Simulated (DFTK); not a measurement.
## FeSi2 (Linzhiite) in DFTK: convergence with tol

Crystal: FeSi2 (Linzhiite).

```
Fe Si
1.0
     2.64773    0.00000    0.00000
     0.00000    2.64773    0.00000
     0.00000    0.00000    5.05869
Fe Si
1 2
Direct
  0.00000 0.00000 0.00000
  0.50000 0.50000 0.73000
  0.50000 0.50000 0.27000
```

The cell isn't the ideal one: cell squeezed.

```yaml
Program: DFTK 0.8.2
Task: convergence study
Functional: PBE
Potentials_or_basis: dojo.nc.sr.pbe.v0_4_1.standard.upf (PBE)
Cutoff: 1225 eV
k_mesh: 4 × 4 × 2
Occupations: cold, width 0.02 eV
Spin: collinear spin, ferromagnetic start
Starting_moments: "[3.0, 0.0, 0.0] μB"
```

These are the settings of the first run; the series varies tol, with any setting tied to it.

Hardware: 1 thread of Intel(R) Xeon(R) Platinum 8488C (Sapphire Rapids), with other jobs on the host.

```
   tol  energy less the tightest run (meV/atom)  pressure (GPa)  largest force (eV/Å)  absolute moment (μB)  SCF cycles
   0.1                                    22.31           -7.71                 2.600                  0.61           3
  0.01                                     0.05           14.01                 0.524                  0.45           6
 0.001                                     0.00           14.12                 0.544                  0.45           9
0.0001                                     0.00           14.11                 0.543                  0.45          11
 1e-05                                     0.00           14.13                 0.543                  0.45          13
 1e-06                                     0.00           14.14                 0.543                  0.45          15
 1e-08                                     0.00           14.14                 0.543                  0.45          19
```

Against the tightest run, the energy stays within 1 meV/atom from 0.01 on; the pressure stays within 0.1 GPa from 0.001 on; the largest force stays within 0.005 eV/Å from 0.001 on; the absolute moment stays within 0.02 μB from 0.01 on. The tightest run that finished is the yardstick and may itself not be fully converged.

Caveat, for the tightest run too: the k mesh is coarse (spacing up to 0.62 Å⁻¹), so the values aren't converged.

Cost: 7 timed runs behind this took 18 to 70 s of wall time each (median 41 s), on one thread of Intel Xeon Platinum 8488C (Sapphire Rapids). Launch command: `julia --threads=1 run.jl`. The machines were shared with other jobs.
